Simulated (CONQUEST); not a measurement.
**CaP2Ru2 under changes of volume**

One of the cells (16.256 Å³/atom); the others are scaled copies at fixed shape and fractional positions:

```xyz
10
Lattice="4.0466 0.0000 0.0000 0.0000 4.0466 0.0000 0.0000 0.0000 9.9273" Properties=species:S:1:pos:R:3 pbc="T T T"
Ru    0.0000    2.0233    7.4455
Ru    2.0233    0.0000    2.4818
Ru    0.0000    2.0233    2.4818
Ru    2.0233    0.0000    7.4455
Ca    0.0000    0.0000    0.0000
Ca    2.0233    2.0233    4.9637
P     0.0000    0.0000    3.6164
P     2.0233    2.0233    8.5801
P     0.0000    0.0000    6.3109
P     2.0233    2.0233    1.3473
```

The cell is a database's computed one.

| Item | Value |
| --- | --- |
| Program | CONQUEST 1.3 |
| Functional | PBE |
| Potentials or basis | PseudoDojo NC PBE, DZP, grid of 40 × 40 × 96 points |
| k mesh | 7 × 7 × 3 |
| Occupations | fermi-dirac, width 0.05 eV |
| Spin | no spin polarisation |

| volume (Å³/atom) | energy over the lowest point (meV/atom) | pressure (GPa) | largest force (eV/Å) |
| --- | --- | --- | --- |
| 15.281 | 82.34 | 18.6 | 1.987 |
| 15.606 | 49.32 | 13.9 | 1.611 |
| 15.931 | 25.79 | 9.5 | 1.294 |
| 16.256 | 10.54 | 5.7 | 0.990 |
| 16.581 | 2.17 | 2.6 | 0.690 |
| 16.906 | 0.00 | -0.5 | 0.396 |
| 17.231 | ? | ? | ? |

Q: What does the run at 17.231 Å³/atom give?

A: Energy over the lowest point 3.95 meV/atom; pressure -3.4 GPa; largest force 0.167 eV/Å.

Worked out: A Birch-Murnaghan fit of order 3 (a polynomial in V^(-2/3)) to the other rows has its minimum at 16.87 Å³/atom with B0 = V·E''(V) = 134 GPa and B' = 7.1 at fixed shape and positions, which overstates the stiffness. It gives 2.95 meV/atom at 17.231 Å³/atom, against the run's 3.95, and -dE/dV = -2.6 GPa, against -3.4.

Energies are extrapolated to zero smearing.

Caveats: the basis of atomic orbitals isn't converged, which shifts pressures, moduli and gaps; forces of over 1 eV/Å show positions far from the minimum, so gaps and moduli don't describe the material at rest (some runs).

Cost: 7 timed runs behind this (PBE equation of state) needed 5.2 to 6.1 min of wall time each (median 5.9 min), on one thread of Intel Xeon at 2.8 GHz (Skylake/Cascade Lake). Launch command: `OMP_NUM_THREADS=1 Conquest`. The hosts were shared, so the times are rough.
